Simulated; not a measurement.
A run of the program is set up as follows.

The input input.yaml:

```yaml
crystal:
  lattice:
    - [-4.401004, 4.401004, 2.052826]
    - [4.401004, -4.401004, 2.052826]
    - [4.401004, 4.401004, -2.052826]
  atoms:
    - { symbol: Re, position: [0.985579, 0.985579, 0.0] }
    - { symbol: Cl, position: [0.321332, 0.139114, 0.317695] }
    - { symbol: Cl, position: [0.003637, 0.321332, 0.182218] }
    - { symbol: Cl, position: [0.139114, 0.821419, 0.817782] }
    - { symbol: Cl, position: [0.821419, 0.003637, 0.682305] }
    - { symbol: "N", position: [0.573818, 0.573818, 0.0] }
hamiltonian:
  xc: pbe
  pseudopotentials: { kind: paw }
kpoints:
  mp_grid: { grid: [7, 7, 7] }
scf:
  occupations: { method: fermi_dirac, width: 0.05 }
output:
  forces: true
  stress: true
  eigenvalues: true
```

Potentials or basis: built-in PAW.

Command:

```sh
$ dft run input.yaml --threads 2 --pin off --max-ram 5120MiB --backend cpu --events-out ev --progress --plain --runs-dir out
```

Q: What does it give for the pressure?

A: -0.5 GPa.

Q: Estimate the band gap on the k mesh.

A: 1.11 eV, indirect (least direct gap 1.28 eV).

Q: What does it give for the largest force?

A: 0.662 eV/Å.

Stress tensor (GPa, compression positive):
```
-0.14  0.00  0.00
 0.00 -0.14  0.00
 0.00  0.00 -1.30
```

Caveat: odd divisions of the mesh miss points on the zone boundary, where band edges often lie, so the gap on the mesh can be too wide; spin-orbit coupling is left out, which moves the levels of the heavy elements. A k mesh can miss the band edges.

Run time: the PBE single point behind this (6 atoms in its input) took 8.5 s of wall time on 2 threads of Arm Neoverse V2, with a peak memory of 0.5 GiB. The host was shared, so the time is rough. The program was a development build.
